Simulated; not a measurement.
## EuRhGe3

**What was measured.** From “Magnetic properties and complex magnetic phase diagram in non centrosymmetric EuRhGe3 and EuIrGe3 single crystals”, 2015, arxiv:1503.00936, for a powder of EuRhGe3: lattice constant a 4.407 ± 0.003 Å; lattice constant c 10.068 ± 0.007 Å.

Method: PBE, scalar-relativistic; collinear spin; PAW, 420 eV, 10×10×10 k-mesh, Gaussian smearing of 0.05 eV. The datasets are the program's generated set soft_2.

```
Eu Ge Rh
1.0
    -2.21874    2.21874    5.06927
     2.21874   -2.21874    5.06927
     2.21874    2.21874   -5.06927
Eu Ge Rh
1 3 1
Direct
  0.00246 0.00246 0.00000
  0.24453 0.74453 0.50000
  0.74453 0.24453 0.50000
  0.58574 0.58574 0.00000
  0.34854 0.34854 0.00000
```

The chain of runs began from a structure of the Materials Project database, expanded in volume; all values here are this work's own. Such entries can be computed or ordered models and not known phases.

Magnetic state: ferromagnetic, site spin moments Eu 6.70 μB.

The cell above was scaled in volume, and shape and atoms were relaxed at each volume within its symmetry. Energies are counted from the cell above.

The cell is relaxed to zero pressure at this level.

| V (Å³/atom) | ΔE (meV/atom) | P (GPa) | largest moment (μB) |
| --- | --- | --- | --- |
| 19.17 | 9.3 | 3.9 | 6.67 |
| 19.56 | ? | ? | ? |
| 19.96 | 0.0 | 0.0 | 6.70 |
| 20.36 | 2.1 | -1.7 | 6.71 |
| 20.76 | 8.1 | -3.1 | 6.72 |
| 21.36 | 23.5 | -5.0 | 6.73 |

Question: Fill in the withheld row.

Answer: ΔE (meV/atom): 2.2, P (GPa): 1.8, largest moment (μB): 6.68.

Question: What do the points give for the equilibrium volume, the bulk modulus and its pressure derivative (third-order Birch–Murnaghan)?

Answer: V0 = 19.96 Å³/atom, B0 = 87 GPa, B0′ = 4.8.

B0·V0 = 87.1 GPa × 19.96 Å³ = 10.85 eV/atom sets the scale: near the minimum ΔE ≈ ½ B0 V0 x², with x = V/V0 − 1, and a pressure of 0.9 GPa squeezes the volume by about 1 %. At the ends of the curve: x = −4.0 % predicts 8.6 meV/atom and the run gives 9.3; x = +7.0 % predicts 26.7 meV/atom and the run gives 23.5. The curve is steeper than the parabola on the compressed side and flatter on the expanded side: the bulk modulus rises with pressure.

**Against experiment.** Against the measured lattice constant a of EuRhGe3, 4.407 Å (powder; “Magnetic properties and complex magnetic phase diagram in non centrosymmetric EuRhGe3 and EuIrGe3 single crystals”, 2015, arxiv:1503.00936), the calculated 4.437 Å is off by +0.7 %. A measured lattice constant c of EuRhGe3 is 10.068 Å (powder; “Magnetic properties and complex magnetic phase diagram in non centrosymmetric EuRhGe3 and EuIrGe3 single crystals”, 2015, arxiv:1503.00936); the calculated 10.139 Å misses it by +0.7 %. The calculation is for a static lattice, without zero-point motion or thermal expansion.

Without a U the 4f levels of Eu lie too near the Fermi level, so their share of the states there, and what hangs on it, is overstated. Scalar-relativistic only: spin–orbit splittings of the heavy atoms' levels are missing. The run wasn't fully tested for a lower electronic state. Site moments are of spin, integrated over atomic spheres. The run is a metal.

Cost: 6 of the runs behind this (inputs of 5 atoms) needed 2.1 to 3.4 min of wall time each (median 2.3 min), on 4 threads of Arm Neoverse V2. Launch command: `dft run input.yaml --threads 4 --pin off --max-ram 7168MiB --backend cpu --events-out ev --progress --plain --runs-dir out`. The hosts were shared, and the program was a development build.
